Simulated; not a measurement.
**Calculated gradients around a point defect for CsPbBr3 with a Pb vacancy**

Defect: a Pb vacancy, cell charge -2, 19 atoms; a supercell of CsPbBr3 (cubic perovskite type, Pm-3m) built from a structure deposited in the COD, with all atoms left at the host's positions.

Space group Im-3m (No. 229); a = 11.7400 Å.

| site | Wyckoff | site symmetry | x | y | z |
| --- | --- | --- | --- | --- | --- |
| Cs | 8c | .-3m | 0.2500 | 0.2500 | 0.2500 |
| Pb | 6b | 4/mm.m | 0.5000 | 0.5000 | 0.0000 |
| Br8 | 12e | 4m.m | 0.2500 | 0.5000 | 0.5000 |
| Br9 | 12d | -4m.2 | 0.7500 | 0.0000 | 0.5000 |

One atom of each set is listed; the run and its k-mesh use a cell of 19 atoms with edges of 10.17, 10.17, 10.17 Å.

The vacancy sits at fractional position (0.5000, 0.5000, 0.5000).

Computed with an electronic-structure code: DFT, PBE, plane waves and PAW, scalar-relativistic, 420 eV cutoff, Γ-centred 2×2×2 k-points, Fermi–Dirac smearing 0.01 eV, cell charge -2.

V_zz is the principal component of the electric field gradient with the largest magnitude, η = (V_xx − V_yy)/V_zz and C_Q = eQV_zz/h.

Moments used: Q(79Br) = 308.7 mb; Q(133Cs) = -3.430 mb. A dash for C_Q marks nuclei without such a moment.

The last gradient column comes from a run on the pure host: its own cell of 5 atoms at the same lattice, PBE, 6×6×6 k-points, atoms as given. Small differences can come from the two k-meshes.

Q: What gradients do the nuclei at and around the defect feel?

A: The run is not spin-polarised.

```tsv
site	atoms alike	distance (Å)	to the next image (Å)	V_zz (10²¹ V/m²)	η	C_Q (MHz)	V_zz (η) in the pure host
Br8	6	2.94	8.80	7.45	0.00	55.6	20.4 (0.00)
Cs	4	5.08	5.08	-2.87	0.00	0.238	0.00
Pb	3	5.87	5.87	-21.7	0.00	–	0.00
Br9	6	6.56	6.56	17.78	0.00	133	20.4 (0.00)
```

Against the pure host, among the host's own atoms, the gradient tensor moves most on Pb at 5.87 Å, by 21.7 along its most changed direction (V_zz from 0.00 to -21.7); on Br9, the farthest listed (6.56 Å), it moves by 2.59.

The defect repeats with the cell of 19 atoms, so it feels its images. Cs, Pb and Br9 lie about as near to a second image as to the first, so V_zz and η there (zeros too) aren't those beside a lone defect. This high-symmetry form of CsPbBr3 is unstable when cold, to tilts of the octahedra. The symmetry of the cell holds that distortion back, wholly or in part, and it would change the field gradients, the more the larger the distortion. A uniform background compensates the cell's charge. Spin–orbit coupling is left out, which by the program's warning shifts gradients at and beside Pb by some per cent, and by up to a factor of two. The neighbours have not yet relaxed around the defect (largest force 0.047 eV/Å), so a real crystal will differ.

Time and hardware: of two timed runs behind this (inputs of 5 to 19 atoms), the shorter took 24 s of wall time and the longer 26 s, on one thread of Arm Neoverse N1 or Arm Neoverse V2. Launch command of the longer: `dft run input.yaml --threads 1 --pin off --max-ram 3072MiB --backend cpu --events-out ev --progress --plain --runs-dir out`. The machines were shared, and the program was a development build.
